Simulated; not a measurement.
# TiO2 (C2/m): further runs, part 2 of 3

The steps go on from the part before.

### 3 Relaxation of cell and atoms, PBE

input.yaml

```yaml
crystal:
  lattice:
    - [6.1535771931, -1.8834685, 0.0]
    - [6.1535771931, 1.8834685, 0.0]
    - [-1.9283261078, 0.0, 6.3289668713]
  atoms:
    - { symbol: Ti, position: [0.900071, 0.900071, 0.289602] }
    - { symbol: Ti, position: [0.195286, 0.195286, 0.283762] }
    - { symbol: Ti, position: [0.099929, 0.099929, 0.710398] }
    - { symbol: Ti, position: [0.804714, 0.804714, 0.716238] }
    - { symbol: O, position: [0.361931, 0.361931, 0.293397] }
    - { symbol: O, position: [0.2634885, 0.2634885, 0.6525] }
    - { symbol: O, position: [0.8671885, 0.8671885, 0.995291] }
    - { symbol: O, position: [0.7365115, 0.7365115, 0.3475] }
    - { symbol: O, position: [0.9416475, 0.9416475, 0.630021] }
    - { symbol: O, position: [0.1328115, 0.1328115, 0.004709] }
    - { symbol: O, position: [0.638069, 0.638069, 0.706603] }
    - { symbol: O, position: [0.0583525, 0.0583525, 0.369979] }
hamiltonian:
  xc: pbe
  pseudopotentials: { kind: paw }
kpoints:
  mp_grid: { grid: [8, 8, 4] }
scf:
  occupations: { method: fermi_dirac, width: 0.05 }
output:
  forces: true
  stress: true
  eigenvalues: true
  write_density: true
  write_potential: true
  elf: true
  volumetric_format: npy
relax:
  f_tol: 0.01
  max_steps: 40
  cell: { stress_tol: 0.05 }
```

Potentials or basis: built-in PAW.

Launch:

```bash
dft run input.yaml --threads 4 --pin off --max-ram 11264MiB --backend cpu --events-out ev --progress --plain --runs-dir out
```

What it wrote:

```text
Warning: RAYON_NUM_THREADS=4 ignored (pool sized by the plan → 4); use --threads N
Engine: dft, aarch64-unknown-linux-gnu
Pseudopotentials: kind: paw
Pseudopotential: Ti, paw, valence charge 12, recommended cutoff 420 eV (normal), Ti.paw
Pseudopotential: O, paw, valence charge 6, recommended cutoff 420 eV (normal), O.paw
Functional definition: PBE
  parameter kappa = 0.804
  parameter beta = 0.06672455060314922
  exchange = pbe_x(kappa = kappa, mu = beta*pi^2/3)
  correlation = pbe_c(beta = beta)
Crystal: 12 atoms, lattice volume = 146.706 Å³
Basis set: ecut = 420 eV, 2869 PW (Γ), exchange–correlation on 90×90×90 points (8 copies of the dense FFT grid, shifted against one another)
Bands: 60, of which v1, the nominal top of the filled ones, is band 48 counted from 1 (47 counted from 0)
Symmetry: 4 space group operations
Space group: C2/m (ITA 12), of the structure as read, at distance tolerance 5.3e-5 Å
k-points: 78 of 256
Non-local potential: Ti, projectors of the file, l = 0: 3, l = 1: 2, l = 2: 3, l = 3: 1
Non-local potential: O, projectors of the file, l = 0: 2, l = 1: 2, l = 2: 1
PAW form: soft (Blöchl's): semilocal exchange-correlation on the pseudo side does not see the compensation charge
PAW one-centre angular grid: Ti, 590 points (default); XC on 64 Gauss nodes
PAW one-centre angular grid: O, 110 points (default); XC on 64 Gauss nodes
Initial density: superposition of atomic densities (neutral atoms: chi_scale 0, normalization atom), corrected by the library's trained network
Initial wavefunctions: pseudopotential atomic-orbital guess
Functional: x = pbe(κ = 0.804, μ = 0.2195149727645171), c = pbe(β = 0.06672455060314922)
SCF iter   1: F=—  HF=-14555.070372 eV  |F-HF|=—  |Δ(HF+E_count)|=         —  Δρ=4.78e-3  dr2=2.97e-2  ethr=1.77e-3  ⟨swp⟩=5.0  Hψ=17873  notcnv=0  defer=1
preconditioner: auto → Resta (q_TF=auto, 2.542 Å⁻¹)  ε∞=7.5  [insulator: Δε(μ)=2.692 eV  Ē_g=9.591 eV  σ=0.050 eV  W_gap=1.00  n_scr=44 (ndim 8)  ℏωp=24.5 eV  f_vac=0.131  D(μ)=0.00/eV (n_scr^D=0)  ε∞_Penn≈7.5]
SCF iter   2: F=—  HF=-14555.068779 eV  |F-HF|=—  |Δ(HF+E_count)|=   1.59e-3  Δρ=2.85e-3  dr2=8.24e-3  ethr=3.10e-5  ⟨swp⟩=2.1  Hψ=7481  notcnv=0  defer=416
SCF iter   3: F=—  HF=-14555.068100 eV  |F-HF|=—  |Δ(HF+E_count)|=   6.79e-4  Δρ=1.33e-3  dr2=2.17e-3  ethr=8.58e-6  ⟨swp⟩=2.0  Hψ=6768  notcnv=0  defer=416
SCF iter   4: F=—  HF=-14555.068296 eV  |F-HF|=—  |Δ(HF+E_count)|=   1.95e-4  Δρ=4.89e-4  dr2=4.64e-4  ethr=2.26e-6  ⟨swp⟩=2.1  Hψ=5711  notcnv=0  defer=416
SCF iter   5: F=—  HF=-14555.068314 eV  |F-HF|=—  |Δ(HF+E_count)|=   1.80e-5  Δρ=1.74e-4  dr2=9.41e-5  ethr=4.83e-7  ⟨swp⟩=2.0  Hψ=6135  notcnv=0  defer=416
SCF iter   6: F=—  HF=-14555.068690 eV  |F-HF|=—  |Δ(HF+E_count)|=   3.76e-4  Δρ=6.42e-5  dr2=1.36e-5  ethr=9.80e-8  ⟨swp⟩=2.0  Hψ=6123  notcnv=0  defer=416
SCF iter   7: F=—  HF=-14555.068699 eV  |F-HF|=—  |Δ(HF+E_count)|=   8.71e-6  Δρ=4.99e-5  dr2=3.75e-6  ethr=1.41e-8  ⟨swp⟩=2.0  Hψ=6140  notcnv=0  defer=416
SCF iter   8: F=—  HF=-14555.068701 eV  |F-HF|=—  |Δ(HF+E_count)|=   1.90e-6  Δρ=2.42e-5  dr2=1.08e-6  ethr=3.91e-9  ⟨swp⟩=2.0  Hψ=6545  notcnv=0  defer=416
[... 109 lines left out ...]
Fermi energy:    7.643161 eV
--- Per-component energies (eV) ---
  E_band       = -991.806562
  E_kinetic    = 2489.454160
  E_local      = -7939.862716  (includes V_loc(G=0)·N_el)
  E_nonlocal   = 394.337729
  E_hartree    = 3131.047313
  E_xc         = -983.459527
  E_vxc        = -1245.162046  (∫ρ·V_xc dr)
  E_paw        = -5444.564587  (= ΣΔE_a)
  E_vpaw       = -952.688404  (= ΣTr[D̂ρ^β])
  E_aug_tail   = 0.020120  (compensation charges beyond the density's cutoff)
  E_ewald      = -6202.047591
  E_smearing   = -0.000000  (= −TS)
  E_closure    = -0.000000  (closes the sum)
  Σ components = -14555.075099   (vs F -14555.075099, Δ=0.00e0)
--- Forces (eV/Å), atoms counted from 1 ---
  atom   1  Ti    -0.00052509     0.00000000    -0.00298035
  atom   2  Ti     0.00121208     0.00000000    -0.00173879
  atom   3  Ti     0.00052509     0.00000000     0.00298035
  atom   4  Ti    -0.00121208     0.00000000     0.00173879
  atom   5  O      0.00087654     0.00000000     0.00071956
  atom   6  O     -0.00207822     0.00000000     0.00054597
  atom   7  O     -0.00146082     0.00000000     0.00158063
  atom   8  O      0.00207822     0.00000000    -0.00054597
  atom   9  O      0.00312863     0.00000000    -0.00151240
  atom  10  O      0.00146082     0.00000000    -0.00158063
  atom  11  O     -0.00087654     0.00000000    -0.00071956
  atom  12  O     -0.00312863     0.00000000     0.00151240
  max |Σ_I F_I| component: 0.00e0 eV/Å
--- Stress (GPa, compression-positive) ---
        0.008434       0.000000      -0.002320
        0.000000       0.002830       0.000000
       -0.002320       0.000000      -0.008776
  P = ⅓ Tr σ = 0.0008 GPa (0.008 kbar)
--- Band table (eV; the first three rows and the last of 78) ---
  k-point 0: bands = ["-49.8873", "-49.8761", "-49.7665", "-49.7608", "-26.3042", "-26.2507", "-26.2238", "-26.1521", "-26.0973", "-26.0955", "-26.0873", "-26.0598", "-25.9952", "-25.9879", "-25.9837", "-25.9720", "-11.1610", "-10.4769", "-10.0688", "-9.9261", "-9.8793", "-9.8025", "-9.5762", "-9.4849", "2.1037", "2.1722", "2.4031", "2.4587", "2.7814", "2.9732", "3.0305", "3.1565", "3.3807", "3.7001", "4.2457", "4.3282", "4.4335", "4.8965", "4.8980", "4.9004", "4.9574", "5.0685", "5.3376", "5.3421", "5.4588", "5.4868", "5.8724", "6.0257", "8.9796", "9.3386", "9.5568", "9.5713", "9.6154", "10.0951", "10.5995", "10.7506", "10.8786", "10.9609", "11.1357", "11.3101"]
  k-point 1: bands = ["-49.8871", "-49.8762", "-49.7667", "-49.7606", "-26.3012", "-26.2513", "-26.2075", "-26.1522", "-26.0983", "-26.0942", "-26.0931", "-26.0736", "-25.9968", "-25.9889", "-25.9819", "-25.9712", "-11.1132", "-10.5000", "-10.1161", "-9.9239", "-9.8573", "-9.7993", "-9.5960", "-9.4749", "2.1126", "2.1573", "2.3228", "2.3954", "2.8865", "3.0288", "3.0656", "3.2896", "3.4158", "3.4871", "4.3098", "4.4822", "4.4861", "4.6982", "4.7863", "4.9500", "5.0634", "5.1318", "5.2111", "5.3368", "5.5186", "5.5483", "5.8106", "5.8806", "9.0300", "9.3739", "9.5521", "9.5774", "9.6544", "10.0363", "10.4889", "10.7344", "10.7909", "10.9722", "11.2661", "11.3535"]
  k-point 2: bands = ["-49.8869", "-49.8764", "-49.7669", "-49.7605", "-26.3008", "-26.2515", "-26.1626", "-26.1474", "-26.1472", "-26.0989", "-26.0934", "-26.0704", "-25.9980", "-25.9899", "-25.9803", "-25.9705", "-11.0590", "-10.5296", "-10.1510", "-9.9319", "-9.8403", "-9.7964", "-9.6124", "-9.4652", "2.0781", "2.1543", "2.2662", "2.3876", "2.9418", "3.0271", "3.1112", "3.2679", "3.6025", "3.6719", "4.0156", "4.3717", "4.5617", "4.6382", "4.7469", "4.9259", "5.0398", "5.2527", "5.3250", "5.4554", "5.5207", "5.5683", "5.6358", "5.7971", "9.0998", "9.3582", "9.5401", "9.6399", "9.6563", "9.9480", "10.5381", "10.5758", "10.7711", "10.9680", "11.0948", "11.3357"]
  k-point 77: bands = ["-49.8862", "-49.8765", "-49.7671", "-49.7608", "-26.2720", "-26.2046", "-26.1754", "-26.1506", "-26.1190", "-26.1023", "-26.0923", "-26.0907", "-26.0321", "-26.0178", "-25.9892", "-25.9687", "-10.8543", "-10.5865", "-10.0914", "-10.0456", "-9.9382", "-9.7996", "-9.5551", "-9.5391", "2.2325", "2.2502", "2.4294", "2.5364", "2.6237", "2.8430", "2.8913", "3.4821", "3.5946", "3.7814", "4.2361", "4.3257", "4.4224", "4.4919", "4.7840", "5.0114", "5.0258", "5.0276", "5.0990", "5.1503", "5.4017", "5.8139", "5.9994", "6.0107", "9.2457", "9.3472", "9.5093", "9.6618", "9.6790", "9.8017", "10.5325", "10.7092", "10.8152", "10.8375", "11.2325", "11.3418"]
--- Relaxed structure (7 steps of the walk, 7 accepted, 2 SCFs on fresh bases) ---
  F+E_penalty+E_count = -14555.07509902 eV   max|allowed force component| = 3.129e-3 eV/Å   (the final SCF, on the basis selected at the relaxed cell)
  cell:  # Å, volume = 145.9643 Å³
    - [6.134684127822552, -1.8776730510840316, -0.006373318056943158]
    - [6.134684127822552, 1.8776730510840316, -0.006373318056943156]
    - [-1.928960621301538, 1.971983954213332e-18, 6.3378478975013754]
  atoms:
    - { symbol: Ti, position: [0.8993947702951133, 0.8993947702951133, 0.2898296165438295] }
    - { symbol: Ti, position: [0.19390822773240174, 0.19390822773240174, 0.28107938198516896] }
    - { symbol: Ti, position: [0.10060522970488688, 0.10060522970488688, 0.7101703834561705] }
    - { symbol: Ti, position: [0.8060917722675982, 0.8060917722675982, 0.7189206180148312] }
    - { symbol: O, position: [0.3613149066716712, 0.3613149066716712, 0.29321150468289814] }
    - { symbol: O, position: [0.2644171347701825, 0.2644171347701825, 0.6547368018517519] }
    - { symbol: O, position: [0.8674478169099943, 0.8674478169099943, 0.9966229298322296] }
    - { symbol: O, position: [0.7355828652298174, 0.7355828652298174, 0.3452631981482481] }
    - { symbol: O, position: [0.9419431169483691, 0.9419431169483691, 0.630315816258532] }
    - { symbol: O, position: [0.13255218309000594, 0.13255218309000594, 0.0033770701677705737] }
    - { symbol: O, position: [0.6386850933283288, 0.6386850933283288, 0.7067884953171018] }
    - { symbol: O, position: [0.05805688305163117, 0.05805688305163117, 0.3696841837414683] }
```

Wall time 96 s (4 threads of Arm Neoverse V2, shared host); peak memory 0.89 GiB.

What came out:

```yaml
Free_energy: -14555.0751 eV
Relaxed_volume: 12.16 Å³/atom
Relaxed_cell: a = 6.416 Å, b = 6.416 Å, c = 6.625 Å, α = 106.22°, β = 106.22°, γ = 34.04°
Space_group_after_relaxing_to_0.05_Å: C2/m (No. 12)
Energy_gained_by_relaxing: 0.5 meV/atom
Ionic_steps: 9
Pressure_after_relaxing: 0.0 GPa
Largest_force_after_relaxing: 0.003 eV/Å
Band_gap_on_the_k_mesh: 2.77 eV, indirect (least direct gap 2.95 eV)
```

Forces on the atoms (eV/Å):
```
Ti  -0.001  0.000 -0.003
Ti   0.001  0.000 -0.002
Ti   0.001  0.000  0.003
Ti  -0.001  0.000  0.002
O    0.001  0.000  0.001
O   -0.002  0.000  0.001
O   -0.001  0.000  0.002
O    0.002  0.000 -0.001
O    0.003  0.000 -0.002
O    0.001  0.000 -0.002
O   -0.001  0.000 -0.001
O   -0.003  0.000  0.002
```

Step by step:
| step | energy change (eV) | largest force (eV/Å) | volume (Å³) |
| --- | --- | --- | --- |
| 1 | 0.0000 | 0.1860 | 146.71 |
| 2 | -0.0065 | 0.1048 | 146.17 |
| 3 | -0.0088 | 0.0260 | 145.90 |
| 4 | -0.0091 | 0.0205 | 145.93 |
| 5 | -0.0089 | 0.0349 | 145.98 |
| 6 | -0.0090 | 0.0048 | 146.00 |
| 7 | -0.0064 | 0.0048 | 146.00 |
| 8 | -0.0065 | 0.0035 | 145.96 |
| 9 | -0.0064 | 0.0035 | 145.96 |

Final structure:
```cif
data_structure
_symmetry_space_group_name_H-M 'P 1'
_symmetry_Int_Tables_number 1
_cell_length_a 6.4156
_cell_length_b 6.4156
_cell_length_c 6.6249
_cell_angle_alpha 106.223
_cell_angle_beta 106.223
_cell_angle_gamma 34.036
_cell_volume 145.96
loop_
_atom_site_label
_atom_site_type_symbol
_atom_site_fract_x
_atom_site_fract_y
_atom_site_fract_z
_atom_site_occupancy
Ti1 Ti 0.89939 0.89939 0.28983 1
Ti2 Ti 0.19391 0.19391 0.28108 1
Ti3 Ti 0.10061 0.10061 0.71017 1
Ti4 Ti 0.80609 0.80609 0.71892 1
O1 O 0.36131 0.36131 0.29321 1
O2 O 0.26442 0.26442 0.65474 1
O3 O 0.86745 0.86745 0.99662 1
O4 O 0.73558 0.73558 0.34526 1
O5 O 0.94194 0.94194 0.63032 1
O6 O 0.13255 0.13255 0.00338 1
O7 O 0.63869 0.63869 0.70679 1
O8 O 0.05806 0.05806 0.36968 1
```

Caveat: the plane-wave basis is chosen anew once the cell has moved, so the energies of steps on either side of that aren't comparable; the pressure holds a Pulay correction of +0.6 GPa for the finite cutoff.

### 4 Relaxation of cell and atoms, PBEsol

input.yaml, as its differences from that of step 3:

```diff
@@ -19,3 +19,3 @@
 hamiltonian:
-  xc: pbe
+  xc: pbesol
   pseudopotentials: { kind: paw }
```

Potentials or basis: built-in PAW.

Launch:

```bash
dft run input.yaml --threads 4 --pin off --max-ram 11264MiB --backend cpu --events-out ev --progress --plain --runs-dir out
```

What it wrote:

```text
Warning: RAYON_NUM_THREADS=4 ignored (pool sized by the plan → 4); use --threads N
[... 4 set-up lines as earlier in the session ...]
Functional definition: PBEsol
  exchange = pbesol_x
  correlation = pbesol_c
Crystal: 12 atoms, lattice volume = 146.706 Å³
Basis set: ecut = 420 eV, 2869 PW (Γ), exchange–correlation on 90×90×90 points (8 copies of the dense FFT grid, shifted against one another)
Bands: 60, of which v1, the nominal top of the filled ones, is band 48 counted from 1 (47 counted from 0)
[... 196 lines left out ...]
--- Relaxed structure (8 steps of the walk, 7 accepted, 2 SCFs on fresh bases) ---
  F+E_penalty+E_count = -14399.44982446 eV   max|allowed force component| = 1.206e-3 eV/Å   (the final SCF, on the basis selected at the relaxed cell)
  cell:  # Å, volume = 141.7168 Å³
    - [6.079893208137439, -1.8650506488586867, 0.0001428359477324875]
    - [6.079893208137439, 1.8650506488586867, 0.00014283594773247693]
    - [-1.9050890943646905, -1.7784666242433792e-17, 6.248871855037666]
  atoms:
    - { symbol: Ti, position: [0.8990741129239938, 0.8990741129239938, 0.29149423474816993] }
    - { symbol: Ti, position: [0.1950752609328066, 0.1950752609328066, 0.2836559774698673] }
    - { symbol: Ti, position: [0.10092588707600653, 0.10092588707600653, 0.7085057652518298] }
    - { symbol: Ti, position: [0.8049247390671933, 0.8049247390671933, 0.7163440225301326] }
    - { symbol: O, position: [0.36176470509978376, 0.36176470509978376, 0.29490193800428977] }
    - { symbol: O, position: [0.2637898902903537, 0.2637898902903537, 0.6517933011508337] }
    - { symbol: O, position: [0.8661990085768473, 0.8661990085768473, 0.9965478165616084] }
    - { symbol: O, position: [0.7362101097096464, 0.7362101097096464, 0.34820669884916633] }
    - { symbol: O, position: [0.94171824597427, 0.94171824597427, 0.6301025181532987] }
    - { symbol: O, position: [0.13380099142315277, 0.13380099142315277, 0.0034521834383913594] }
    - { symbol: O, position: [0.6382352949002164, 0.6382352949002164, 0.7050980619957105] }
    - { symbol: O, position: [0.05828175402573016, 0.05828175402573015, 0.3698974818467014] }
```

v_z.tsv:

```text
# z_ang	v_es[eV]	v_tot[eV]
# format = dft-planar-average/11
# xc	pbesol
# density_cutoff_ev	1680
# datasets	Ti=:simpson_from_first_knot:soft:shift=-797321	O=:simpson_from_first_knot:soft:shift=-234619
# lattice	6.079893208	-1.865050649	0.000142836
# lattice	6.079893208	1.865050649	0.000142836
# lattice	-1.905089094	-0.000000000	6.248871855
# sites	12
# site	22	10.377226698	-0.000000000	1.821766960
# site	22	1.831683599	-0.000000000	1.772585582
# site	22	-0.122529376	-0.000000000	4.427390567
# site	22	8.423013723	-0.000000000	4.476571945
# site	8	3.837167081	-0.000000000	1.842907766
# site	8	1.965904415	-0.000000000	4.073048172
# site	8	8.634282561	-0.000000000	6.227547052
# site	8	8.288792907	-0.000000000	2.176109355
# site	8	10.250691300	-0.000000000	3.937698914
# site	8	1.620414761	-0.000000000	0.021610475
# site	8	6.417530241	-0.000000000	4.406249761
# site	8	0.004006022	-0.000000000	2.311458613
0.000000	7.874437e0	-8.987610e-1
0.145174	8.148182e0	-5.451467e-1
0.290348	8.882386e0	4.020737e-1
0.435521	9.785025e0	1.615072e0
0.580695	1.065623e1	2.806583e0
0.725869	1.098747e1	3.380482e0
[... 37 lines left out ...]
6.242474	8.882386e0	4.020737e-1
6.387648	8.148182e0	-5.451467e-1
```

It took 1.9 min on 4 threads of Arm Neoverse V2, shared host; peak memory 0.89 GiB.

Results:

```yaml
Free_energy: -14399.4498 eV
Relaxed_volume: 11.81 Å³/atom
Relaxed_cell: a = 6.360 Å, b = 6.360 Å, c = 6.533 Å, α = 106.19°, β = 106.19°, γ = 34.11°
Space_group_after_relaxing_to_0.05_Å: C2/m (No. 12)
Energy_gained_by_relaxing: 9.1 meV/atom
Ionic_steps: 9
Pressure_after_relaxing: 0.0 GPa
Band_gap_on_the_k_mesh: 2.82 eV, indirect (least direct gap 3.01 eV)
```

The path:
| step | energy change (eV) | largest force (eV/Å) | volume (Å³) |
| --- | --- | --- | --- |
| 1 | 0.0000 | 0.1534 | 146.71 |
| 2 | -0.1140 | 0.0495 | 143.06 |
| 3 | -0.1268 | 0.0421 | 141.79 |
| 4 | -0.1267 | 0.0310 | 141.85 |
| 5 | -0.1268 | 0.0072 | 141.88 |
| 6 | -0.1268 | 0.0017 | 141.88 |
| 7 | -0.1094 | 0.0019 | 141.88 |
| 8 | -0.1103 | 0.0013 | 141.72 |
| 9 | -0.1096 | 0.0014 | 141.72 |

Final structure:
```xyz
12
Lattice="6.0799 -1.8651 0.0001 6.0799 1.8651 0.0001 -1.9051 0.0000 6.2489" Properties=species:S:1:pos:R:3 pbc="T T T"
Ti   10.3772    0.0000    1.8218
Ti    1.8317    0.0000    1.7726
Ti   -0.1225    0.0000    4.4274
Ti    8.4230    0.0000    4.4766
O     3.8372    0.0000    1.8429
O     1.9659    0.0000    4.0730
O     8.6343    0.0000    6.2275
O     8.2888    0.0000    2.1761
O    10.2507    0.0000    3.9377
O     1.6204    0.0000    0.0216
O     6.4175    0.0000    4.4062
O     0.0040    0.0000    2.3115
```

Levels at points of the mesh, in eV from the valence-band top:
```
              k point  band 45  band 46  band 47  band 48  band 49  band 50  band 51  band 52
   (0.00, 0.00, 0.00)    -0.78    -0.74    -0.34    -0.19     2.82     3.19     3.43     3.46
  (0.00, 0.00, -0.50)    -0.70    -0.62    -0.62    -0.43     2.95     3.22     3.38     3.53
  (0.00, -0.50, 0.00)    -0.88    -0.48    -0.22    -0.13     3.22     3.28     3.75     3.80
 (0.00, -0.50, -0.50)    -0.69    -0.52    -0.10    -0.01     3.28     3.34     3.58     3.82
 (-0.50, -0.50, 0.00)    -0.91    -0.61    -0.39    -0.13     2.99     3.02     3.54     3.65
(-0.50, -0.50, -0.50)    -0.91    -0.37    -0.23    -0.19     3.10     3.23     3.37     3.53
```

Caveat: the plane-wave basis is chosen anew once the cell has moved, so the energies of steps on either side of that aren't comparable; the pressure holds a Pulay correction of +0.7 GPa for the finite cutoff; the PAW data sets come from PBE, with cores solved anew for the run's functional, which leaves a small shift of forces and pressure.

[end of part 2 of 3]
